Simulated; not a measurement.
## Run times of several calculations on ZnS with fluorine replacing S

ZnS with fluorine replacing S, cell charge +1. Cell: 24 atoms, space group P31m, a = 6.621 Å, b = 6.621 Å, c = 12.520 Å, α = 90.00°, β = 90.00°, γ = 120.00°.

All runs are DFT with the program on 1 thread of Arm Neoverse V2 (aarch64; 8 cores open to the job, memory cap 3.0 GiB, no GPU), a shared host.

Task: Rank the runs by wall time, shortest first.
A. relaxation of the ions, PBE, 420 eV, 3×3×2 k-points, smearing 0.01 eV
B. single point, PBE, 420 eV, 3×3×2 k-points, smearing 0.01 eV
C. single point at relaxed positions, r2SCAN, 500 eV, 3×3×2 k-points, smearing 0.01 eV

Result: B (55 s, 0.85 GiB), C (2.5 min, 1.7 GiB), A (6.4 min, 0.95 GiB).
